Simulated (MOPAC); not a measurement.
# How the settings of MOPAC move a run on CdCl2

Simulated with MOPAC 23.2.5. This is a test of settings. The cell began as a measured structure and was relaxed with r2SCAN+rVV10 in plane waves (unnamed code). All runs are without spin polarisation.

Space group R-3m (No. 166), trigonal; a = 3.833 Å, c = 17.462 Å in the conventional setting, 24.68 Å³ an atom. Around Cd lie 6 Cl at 2.64 Å; around Cl lie 3 Cd at 2.64 Å.

The base run uses PM7 on a cluster of 81 atoms.

```
PM7 1SCF GRADIENTS AUX(PRECISION=6) THREADS=1
crystal as a cluster of 3x3x1 conventional cells

Cd 0.000000 1 0.000000 1 0.000000 1
Cl 0.000000 1 0.000000 1 4.385112 1
Cl 0.000000 1 0.000000 1 13.076520 1
Cd -1.916433 1 3.319360 1 0.000000 1
Cl -1.916433 1 3.319360 1 4.385112 1
Cl -1.916433 1 3.319360 1 13.076520 1
Cd -3.832866 1 6.638719 1 0.000000 1
Cl -3.832866 1 6.638719 1 4.385112 1
Cl -3.832866 1 6.638719 1 13.076520 1
Cd 3.832866 1 0.000000 1 0.000000 1
Cl 3.832866 1 0.000000 1 4.385112 1
Cl 3.832866 1 0.000000 1 13.076520 1
Cd 1.916433 1 3.319360 1 0.000000 1
Cl 1.916433 1 3.319360 1 4.385112 1
Cl 1.916433 1 3.319360 1 13.076520 1
Cd 1.916433 1 1.106453 1 5.820544 1
Cl 1.916433 1 1.106453 1 10.205657 1
Cl 1.916433 1 1.106453 1 1.435432 1
Cd 0.000000 1 6.638719 1 0.000000 1
Cl 0.000000 1 6.638719 1 4.385112 1
Cl 0.000000 1 6.638719 1 13.076520 1
Cd 0.000000 1 4.425813 1 5.820544 1
[... 45 lines left out ...]
Cl 7.665733 1 4.425813 1 10.205657 1
Cl 7.665733 1 4.425813 1 1.435432 1
Cd 7.665733 1 2.212906 1 11.641088 1
Cl 7.665733 1 2.212906 1 16.026201 1
Cl 7.665733 1 2.212906 1 7.255976 1
Cd 5.749299 1 7.745172 1 5.820544 1
Cl 5.749299 1 7.745172 1 10.205657 1
Cl 5.749299 1 7.745172 1 1.435432 1
Cd 5.749299 1 5.532266 1 11.641088 1
Cl 5.749299 1 5.532266 1 16.026201 1
Cl 5.749299 1 5.532266 1 7.255976 1
Cd 3.832866 1 8.851626 1 11.641088 1
Cl 3.832866 1 8.851626 1 16.026201 1
Cl 3.832866 1 8.851626 1 7.255976 1
Tv 11.498599 1 0.000000 1 0.000000 1
Tv -5.749299 1 9.958079 1 0.000000 1
Tv 0.000000 1 0.000000 1 17.461632 1
```

Command: `mopac run.mop`. It took 16 s on 1 thread of Arm Neoverse V1, with other jobs on the host, peak memory 0.097 GiB.

It converged with a gap of 7.58 eV. MOPAC's gap is a Hartree-Fock orbital gap, usually far wider than a measured one, and its energy is the heat of formation.

Each further run moved one setting: method (Hamiltonian); CUTOFP (reach of the lattice sums in Å); ITRY (limit on SCF cycles); cluster (size of the cluster in conventional cells). Changes are from the base run, which isn't itself converged in every setting; energies of another Hamiltonian, functional, basis or charge aren't compared.

```
                          setting   how it ended  gap change (eV)  energy change (meV/atom)  time (s)
                method = PM6-D3H4      converged            -4.20                         –        11
                      CUTOFP = 10      converged             0.07                     -11.1        10
                   method = MNDOD      converged             1.65                         –        10
                     method = AM1        refused                –                         –      0.05
       ITRY = 3 (poor on purpose)  not converged                –                         –         2
cluster = 1x1x1 (poor on purpose)        refused                –                         –      0.06
```

With method = AM1 nothing was computed: the Hamiltonian has no parameters for an element here. With ITRY = 3 the cycle ended unconverged. With cluster = 1x1x1 nothing was computed: the program stopped at its input check.

The end of the log, shortened, for method = AM1:

```
    NO.       ATOM           X           Y           Z
 Cl: (AM1): M.J.S. DEWAR AND E. G. ZOEBISCH, THEOCHEM, 180, 1 (1988).
 DATA ARE NOT AVAILABLE FOR ELEMENT NO. 48
          SOME ELEMENTS HAVE BEEN SPECIFIED FOR WHICH
          NO PARAMETERS ARE AVAILABLE.  CALCULATION STOPPED.
          Parameters for some elements are missing
           Empirical Formula: Cd27 Cl54  =    81 atoms
 *     Error and normal termination messages reported in this calculation     *
 * Parameters for some elements are missing                                   *
 * JOB ENDED NORMALLY                                                         *
 TOTAL JOB TIME:             0.00 SECONDS
 == MOPAC DONE ==
```

Spin-orbit coupling is left out.
